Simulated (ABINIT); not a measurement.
# CaF2 (Fluorite) (Fm-3m) in ABINIT: further runs, part 2 of 2

ABINIT 10.8.3 (patched build). The steps go on from the part before.

### 4 Equation of state, RPBE

Input file run.abi:

```
# Datasets: one volume each
ndtset 7
getwfk -1
scalecart1 3*0.9795861087
scalecart2 3*0.9864848297
scalecart3 3*0.9932883884
scalecart4 3*1.0000000000
scalecart5 3*1.0066227096
scalecart6 3*1.0131594038
scalecart7 3*1.0196128224

# Pseudopotentials
pp_dirpath "./"
pseudos "Ca.GGA_PBE-JTH.xml, F.GGA_PBE-JTH.xml"

# Structure
acell 3*1.0 Angstrom
rprim
     0.0000000000     2.7310000000     2.7310000000
     2.7310000000     0.0000000000     2.7310000000
     2.7310000000     2.7310000000     0.0000000000
ntypat 2
znucl 20 9
natom 3
typat 1 2 2
xred
     0.0000000000     0.0000000000     0.0000000000
     0.7500000000     0.7500000000     0.7500000000
     0.2500000000     0.2500000000     0.2500000000

# Plane-wave basis
ecut 23.0
pawecutdg 45.0

# k points
kptopt 1
ngkpt 8 8 8
nshiftk 1
shiftk 0.0 0.0 0.0

# Exchange and correlation
ixc 15

# Bands and occupations
nband 16
occopt 3
tsmear 0.05 eV

# SCF cycle
nstep 100
tolvrs 1.0e-9

# Output
iomode 3
prtwf 1
prtden 0
prteig 0
prtebands 0
enunit 2
```

Potentials or basis: JTH PAW PBE v2.0.

Command:

```
$ abinit run.abi > log 2>&1
```

The run converged. Its results:

| Property | Result |
| --- | --- |
| Equilibrium volume | 14.75 Å³/atom (rough: see the caveat) |
| Bulk modulus | 62 GPa (rough) |

Energy against volume, from the lowest point:
```tsv
volume (Å³/atom)	energy (meV/atom)
12.764	67.47
13.036	47.62
13.308	31.70
13.579	19.45
13.851	10.22
14.122	3.82
14.394	0.00
```

Caveat: pressures at fixed basis lie under the slope of the energies; the minimum lies near or beyond the end of the volumes run; the PAW data sets were made with another functional, which shifts forces and pressure a little.

### 5 Band structure, RPBE

Input file run.abi:

```
# Datasets: ground state, then fixed potential
ndtset 2

# Pseudopotentials
pp_dirpath "./"
pseudos "Ca.GGA_PBE-JTH.xml, F.GGA_PBE-JTH.xml"

# Structure
acell 3.8622172388 3.8622172388 3.8622172388 Angstrom
rprim
     0.0000000000     0.7071067812     0.7071067812
     0.7071067812     0.0000000000     0.7071067812
     0.7071067812     0.7071067812     0.0000000000
ntypat 2
znucl 20 9
natom 3
typat 1 2 2
xred
     0.0000000000     0.0000000000     0.0000000000
     0.7500000000     0.7500000000     0.7500000000
     0.2500000000     0.2500000000     0.2500000000

# Plane-wave basis
ecut 23.0
pawecutdg 45.0

# Exchange and correlation
ixc 15

# Bands and occupations
occopt 3
tsmear 0.00183747

# SCF cycle
nstep 100

# Output
iomode 3
prtwf 0
prteig 0
prtebands 0
enunit 1
prtden1 1
prtvha1 1
prtvclmb1 1
prtpot1 1

# Dataset 1
kptopt1 1
ngkpt1 8 8 8
nshiftk1 1
shiftk1 0.0 0.0 0.0
nband1 16
tolvrs1 1.0e-9

# Dataset 2: bands along G-X-W-K-G-L-U-W-L-K
iscf2 -2
getden2 1
nband2 20
nbdbuf2 2
tolwfr2 1.0e-12
kptopt2 -9
ndivsm2 5
prteig2 1
kptbounds2
     0.0000000000     0.0000000000     0.0000000000
     0.5000000000     0.0000000000     0.5000000000
     0.5000000000     0.2500000000     0.7500000000
     0.3750000000     0.3750000000     0.7500000000
     0.0000000000     0.0000000000     0.0000000000
     0.5000000000     0.5000000000     0.5000000000
     0.6250000000     0.2500000000     0.6250000000
     0.5000000000     0.2500000000     0.7500000000
     0.5000000000     0.5000000000     0.5000000000
     0.3750000000     0.3750000000     0.7500000000
```

Potentials or basis: JTH PAW PBE v2.0.

Command:

```
$ abinit run.abi > log 2>&1
```

run.abo:

```text
.Version 10.8.3 of ABINIT
 DATASET    1 : space group Fm -3 m (#225); Bravais cF (face-center cubic)
================================================================================
 Values of the parameters that define the memory need for DATASET  1.
     intxc =       0    ionmov =       0      iscf =      17    lmnmax =      18
     lnmax =       6     mgfft =      32  mpssoang =       3    mqgrid =    3001
     natom =       3  nloc_mem =       2    nspden =       1   nspinor =       1
    nsppol =       1      nsym =      48    n1xccc =       1    ntypat =       2
    occopt =       3   xclevel =       2
       mpw =        1472          nfft =       32768          nkpt =          29
 PAW method is used; the additional fine FFT grid is defined by:
   mgfftf=        48    nfftf =    110592
================================================================================
================================================================================

 DATASET    2 : space group Fm -3 m (#225); Bravais cF (face-center cubic)
================================================================================
 Values of the parameters that define the memory need for DATASET  2.
     intxc =       0    ionmov =       0      iscf =      -2    lmnmax =      18
     lnmax =       6     mgfft =      32  mpssoang =       3    mqgrid =    3001
     natom =       3  nloc_mem =       2    nspden =       1   nspinor =       1
    nsppol =       1      nsym =      48    n1xccc =       1    ntypat =       2
    occopt =       3   xclevel =       2
       mpw =        1472          nfft =       32768          nkpt =          87
 PAW method is used; the additional fine FFT grid is defined by:
   mgfftf=        48    nfftf =    110592
================================================================================
================================================================================

--------------------------------------------------------------------------------
------------- Echo of variables that govern the present computation ------------
--------------------------------------------------------------------------------
 -outvars: echo values of preprocessed input variables --------
            acell      7.2985328201E+00  7.2985328201E+00  7.2985328201E+00 Bohr
              amu      4.00780000E+01  1.89984032E+01
             ecut      2.30000000E+01 Hartree
           enunit           1
           getden1          0
           getden2          1
             iscf1         17
             iscf2         -2
                       outvar_i_n : Printing only first  50 k-points.
              ixc          15
           jdtset        1    2
                       outvar_i_n : Printing only first  50 k-points.
           kptopt1          1
           kptopt2         -9
         kptrlatt        8    0    0      0    8    0      0    0    8
          kptrlen1     5.83882626E+01
          kptrlen2     3.00000000E+01
            natom           3
            nband1         16
            nband2         20
           nbdbuf1          0
           nbdbuf2          2
           ndtset           2
           ndivsm1          0
           ndivsm2          5
            ngfft          32      32      32
          ngfftdg          48      48      48
             nkpt1         29
             nkpt2         87
            nstep         100
             nsym          48
           ntypat           2
           occopt           3
[... 975 lines left out ...]
  5.97E-13  4.75E-13  6.57E-13  5.20E-10
 -1.2996E+00 -7.1187E-01 -6.9898E-01 -6.0107E-01 -5.9391E-01 -5.8028E-01
 -5.7518E-02 -3.2358E-02 -2.4370E-02  6.8823E-03  1.4137E-02  2.6576E-02
  3.4443E-01  3.8863E-01  3.9256E-01  4.1100E-01  4.2962E-01  5.5669E-01
  5.7750E-01  6.0475E-01

--- !ResultsGS
iteration_state: {dtset: 2, }
comment   : Summary of ground state results
lattice_vectors:
- [  0.0000000,   5.1608420,   5.1608420, ]
- [  5.1608420,   0.0000000,   5.1608420, ]
- [  5.1608420,   5.1608420,   0.0000000, ]
lattice_lengths: [   7.29853,    7.29853,    7.29853, ]
lattice_angles: [ 60.000,  60.000,  60.000, ] # degrees, (23, 13, 12)
lattice_volume:   2.7491073E+02
convergence: {deltae:  0.000E+00, res2:  0.000E+00, residm:  9.981E-13, diffor:  0.000E+00, }
etotal    :  -8.60255912E+01
entropy   :   0.00000000E+00
fermie    :   2.66094065E-01
cartesian_stress_tensor: null
pressure_GPa: null
xred      :
- [  0.0000E+00,   0.0000E+00,   0.0000E+00, Ca]
- [  7.5000E-01,   7.5000E-01,   7.5000E-01,  F]
- [  2.5000E-01,   2.5000E-01,   2.5000E-01,  F]
cartesian_forces: null
force_length_stats: {min: null, max: null, mean: null, }
...

 Integrated electronic density in atomic spheres:
 ------------------------------------------------
 Atom  Sphere_radius  Integrated_density
    1        1.91415          7.41826687
    2        1.40289          5.72731979
    3        1.40289          5.72731979

================================================================================

 ----iterations are completed or convergence reached----

 Mean square residual over all n,k,spin=   42.646E-14; max=  99.807E-14
 reduced coordinates (array xred) for    3 atoms
       0.000000000000      0.000000000000      0.000000000000
       0.750000000000      0.750000000000      0.750000000000
       0.250000000000      0.250000000000      0.250000000000

 cartesian coordinates (angstrom) at end:
    1      0.00000000000000     0.00000000000000     0.00000000000000
    2      4.09650000003453     4.09650000003453     4.09650000003453
    3      1.36550000001151     1.36550000001151     1.36550000001151
 length scales=  7.298532820092  7.298532820092  7.298532820092 bohr
              =  3.862217238800  3.862217238800  3.862217238800 angstroms
 Eigenvalues (   eV  ) for nkpt=  87  k points:
 kpt#   1, nband= 20, wtk=  1.00000, kpt=  0.0000  0.0000  0.0000 (reduced coord)
 -35.40612  -19.22801  -18.47686  -16.27632  -16.27632  -16.27632   -1.25573   -1.25573
  -1.25573    0.56659    0.56659    0.56659    8.44658   10.05768   10.05768   12.04744
  12.04744   12.04744   18.09339   18.09339
 kpt#   2, nband= 20, wtk=  1.00000, kpt=  0.0357  0.0000  0.0357 (reduced coord)
 -35.40559  -19.23284  -18.48071  -16.27756  -16.27756  -16.26767   -1.25198   -1.25198
  -1.23335    0.52839    0.56758    0.56758    8.49229   10.05568   10.06734   12.03173
  12.04164   12.04164   18.07057   18.10451
 kpt#   3, nband= 20, wtk=  1.00000, kpt=  0.0714  0.0000  0.0714 (reduced coord)
 -35.40402  -19.24695  -18.49203  -16.28124  -16.28124  -16.24228   -1.24065   -1.24065
  -1.16703    0.41771    0.57024    0.57024    8.62634   10.04848   10.09600   11.98481
  12.02477   12.02477   17.95397   18.13681
 kpt#   4, nband= 20, wtk=  1.00000, kpt=  0.1071  0.0000  0.1071 (reduced coord)
 -35.40149  -19.26920  -18.51029  -16.28715  -16.28715  -16.20172   -1.22183   -1.22183
  -1.05903    0.24532    0.57369    0.57369    8.83980   10.03446   10.14266   11.90724
  11.99819   11.99819   17.81843   18.18729
 kpt#   5, nband= 20, wtk=  1.00000, kpt=  0.1429  0.0000  0.1429 (reduced coord)
[... 317 lines left out ...]
  -0.61074    0.04886    0.25501    0.53527    9.59392   10.50905   10.70350   11.14948
  11.71956   13.93179   15.44042   17.86691
 kpt#  85, nband= 20, wtk=  1.00000, kpt=  0.4028  0.4028  0.6944 (reduced coord)
 -35.36627  -19.30137  -19.07788  -16.34603  -16.11236  -15.85542   -1.41593   -0.88005
  -0.61781    0.08596    0.31674    0.62125    9.49887   10.57159   10.67525   11.12259
  11.70697   14.36345   15.64561   17.21940
 kpt#  86, nband= 20, wtk=  1.00000, kpt=  0.3889  0.3889  0.7222 (reduced coord)
 -35.36517  -19.33287  -19.05707  -16.35148  -16.13046  -15.82465   -1.50259   -0.88469
  -0.63553    0.13296    0.35799    0.68656    9.42549   10.62439   10.63073   11.13981
  11.69702   14.79144   15.81426   16.65060
 kpt#  87, nband= 20, wtk=  1.00000, kpt=  0.3750  0.3750  0.7500 (reduced coord)
 -35.36453  -19.37087  -19.02030  -16.35596  -16.16124  -15.79032   -1.56515   -0.88051
  -0.66315    0.18728    0.38468    0.72318    9.37255   10.57508   10.68206   11.18376
  11.69060   15.14825   15.71448   16.45609

== END DATASET(S) ==============================================================
================================================================================

 -outvars: echo values of variables after computation  --------
            acell      7.2985328201E+00  7.2985328201E+00  7.2985328201E+00 Bohr
           etotal1    -8.6025591194E+01
            fcart1     3.3967794730E-32  3.7364574202E-31 -3.7364574202E-31
                      -4.7554912621E-31  6.7935589459E-32  7.4729148405E-31
                       4.4158133148E-31 -4.4158133148E-31 -3.7364574202E-31
            rprim      0.0000000000E+00  7.0710678120E-01  7.0710678120E-01
                       7.0710678120E-01  0.0000000000E+00  7.0710678120E-01
                       7.0710678120E-01  7.0710678120E-01  0.0000000000E+00
           strten1    -2.0879491250E-04 -2.0879491250E-04 -2.0879491250E-04
                       0.0000000000E+00  0.0000000000E+00  0.0000000000E+00
           xangst      0.0000000000E+00  0.0000000000E+00  0.0000000000E+00
                       4.0965000000E+00  4.0965000000E+00  4.0965000000E+00
                       1.3655000000E+00  1.3655000000E+00  1.3655000000E+00
             xred      0.0000000000E+00  0.0000000000E+00  0.0000000000E+00
                       7.5000000000E-01  7.5000000000E-01  7.5000000000E-01
                       2.5000000000E-01  2.5000000000E-01  2.5000000000E-01
 Calculation completed.
```

Hardware: 1 thread of Arm Neoverse V1, shared host.

Results:

```
Free energy                                           : -2340.8756 eV
Pressure                                              : 6.1 GPa
Band gap on the k mesh                                : 7.63 eV, indirect (least direct gap 7.88 eV)
Band gap along the path                               : 7.63 eV, indirect (least direct gap 7.88 eV)
Valence electrons inside the program's atomic spheres : Ca 7.42; F 5.73
```

Levels at the corners of the path, in eV from the valence-band top:
| point | band 10 | band 11 | band 12 | band 13 | band 14 | band 15 |
| --- | --- | --- | --- | --- | --- | --- |
| Γ | -0.25 | -0.25 | -0.25 | 7.63 | 9.24 | 9.24 |
| X | -0.36 | -0.36 | 0.00 | 8.31 | 9.56 | 10.12 |
| W | -1.03 | -0.27 | -0.09 | 8.62 | 9.80 | 9.98 |
| K | -0.63 | -0.43 | -0.10 | 8.55 | 9.76 | 9.86 |
| Γ | -0.25 | -0.25 | -0.25 | 7.63 | 9.24 | 9.24 |
| L | -1.21 | -0.83 | -0.83 | 9.46 | 9.46 | 9.80 |
| U | -0.63 | -0.43 | -0.10 | 8.55 | 9.76 | 9.86 |
| W | -1.03 | -0.27 | -0.09 | 8.62 | 9.80 | 9.98 |
| L | -1.21 | -0.83 | -0.83 | 9.46 | 9.46 | 9.80 |
| K | -0.63 | -0.43 | -0.10 | 8.55 | 9.76 | 9.86 |

Caveat: the PAW data sets were made with another functional, which shifts forces and pressure a little.

### 6 The runs side by side

```tsv
task	level	potentials or basis	cutoff (eV)	fine-grid cutoff	gap on the mesh (eV)	pressure (GPa)
equation of state	revPBE	JTH PAW PBE v2.0	626	1224.51 eV	-	-
band structure	PBE	PseudoDojo NC SR PBE v0.4.1 standard	1143	-	7.33	1.9
equation of state	RPBE	JTH PAW PBE v2.0	626	1224.51 eV	-	-
band structure	RPBE	JTH PAW PBE v2.0	626	1224.51 eV	7.63	6.1
```

Alike in all rows: no spin polarisation; cell as given; k mesh 8 × 8 × 8; smearing fermi-dirac 0.05 eV.

Caveats: the PAW data sets were made with another functional, which shifts forces and pressure a little (some runs); pressures at fixed basis lie under the slope of the energies (some runs); the minimum lies near or beyond the end of the volumes run (some runs).

Absolute energies hang on the potentials; compare differences alone.
